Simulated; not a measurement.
Crystal: CsI.

```
Cs I
1.0
     4.56670    0.00000    0.00000
     0.00000    4.56670    0.00000
     0.00000    0.00000    4.56670
Cs I
1 1
Direct
  0.00000 0.00000 0.00000
  0.50000 0.50000 0.50000
```

Program: an electronic-structure code. Alike in all runs: potentials or basis built-in PAW; no spin polarisation; cell as given.

**Question.** Order these runs on this cell by their band gap on the k mesh, lowest first.
A. level HF; k mesh 3 × 3 × 3; cutoff (eV) 420; smearing fermi-dirac 0.05 eV; points for each segment of the path 4; mesh quality coarse
B. level PBEsol; k mesh 6 × 6 × 6; cutoff (eV) 420; smearing gaussian 0.02 eV; mesh quality not flagged
C. level r2SCAN50; k mesh 3 × 3 × 3; cutoff (eV) 500; smearing fermi-dirac 0.05 eV; points for each segment of the path 4; mesh quality coarse
D. level RPBE; k mesh 6 × 6 × 6; cutoff (eV) 420; smearing fermi-dirac 0.05 eV; points for each segment of the path 14; mesh quality not flagged
E. level LDA; k mesh 6 × 6 × 6; cutoff (eV) 420; smearing gaussian 0.05 eV; mesh quality not flagged

**Answer.** E (3.53 eV), B (3.72 eV), D (4.17 eV), C (7.48 eV), A (11.12 eV).

Caveats: some runs use coarse meshes; spin-orbit coupling is left out, which moves the levels of the heavy elements; the k mesh misses the band edges, so the gap on the mesh is wider than the one along the path (some runs).

A k mesh can miss the band edges, odd and even meshes differently.

Runs at the PBE level aren't shown here.

Wall times with 2 atoms in the input: LDA single point, 2.1 s; PBEsol single point, 2.4 s; RPBE band structure, 5.5 s; HF band structure, 3.4 min; r2SCAN50 band structure, 4 min. They ran on 2 threads of Intel Xeon at 2.5 GHz (Skylake/Cascade Lake). This isn't a like-for-like benchmark. The hosts were shared with other jobs. The program was a development build.
